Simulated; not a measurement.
All numbers below come from DFT PBE, scalar-relativistic, plane waves, PAW. All cells share a 420 eV cutoff and Γ-centred k meshes spaced at most about 0.3 Å⁻¹ (about 0.25 or finer for metals, 2π included). No spin polarisation.

Each guess is relaxed in cell and atoms at zero pressure, on a coarse mesh first where it starts far from rest and then on a converged one. The steps can't lower the symmetry of the start, but it can rise. Energies are static (0 K, no zero-point motion).

This guess for SnSe2 isn't its lowest structure:

Space group Fmm2 (No. 42). a = 5.421 Å, b = 7.668 Å, c = 9.311 Å, α = 90.00°, β = 90.00°, γ = 90.00°
```csv
atom,site,symmetry,x,y,z
Sn,4a,mm2,0.0000,0.0000,0.9371
Se,4a,mm2,0.0000,0.0000,0.6998
Se,4a,mm2,0.5000,0.0000,0.7921
```

Q: Where does the relaxation end?

A: Fmm2 at 32.3 Å³/atom → Fmmm at 30.8 Å³/atom. Conventional cell: a = 3.886 Å, b = 7.980 Å, c = 11.929 Å. Sn is surrounded by 4 Se at 2.71 Å; around Se lie 2 Sn at 2.71 Å and 2 Se at 2.93 Å.

```xyz
3
Lattice="0.0000 3.9898 5.9646 1.9432 0.0000 5.9646 1.9432 3.9898 0.0000" Properties=species:S:1:pos:R:3 pbc="T T T"
Sn    0.0000    0.0000    0.0000
Se    1.9432    3.9898    4.0756
Se    1.9432    3.9898    7.8535
```

Q: How far does this end lie above the lowest form of SnSe2 relaxed in the same way, and what is that form?

A: It lies 0.35 eV/atom above the lowest of the 7 forms computed, a structure that the Crystallography Open Database (COD) lists, of the cadmium iodide type. Space group P-3m1 (No. 164), trigonal, a = 3.872 Å, c = 6.988 Å. Sn has 6 Se at 2.75 Å; Se has 3 Sn at 2.75 Å. That form has 30.2 Å³/atom and a gap of 0.70 eV on its mesh; the guess's end has none. Counting Se atoms around Sn (those within 1.25 times the shortest such distance or 1.15 times the sum of covalent radii), the guess's end has Sn 4 and the lowest form has Sn 6.

No dispersion correction is applied, so the spacing and binding between layers, chains or molecules are poorly described (P-3m1, Fmmm), and this can change margins and order among such cells. Kohn–Sham gaps at this level usually fall short of measured ones. The zero gap of Fmmm may come from the functional, which often closes small gaps. Some types were kept out of the candidates beforehand, so the set may lack a known form.
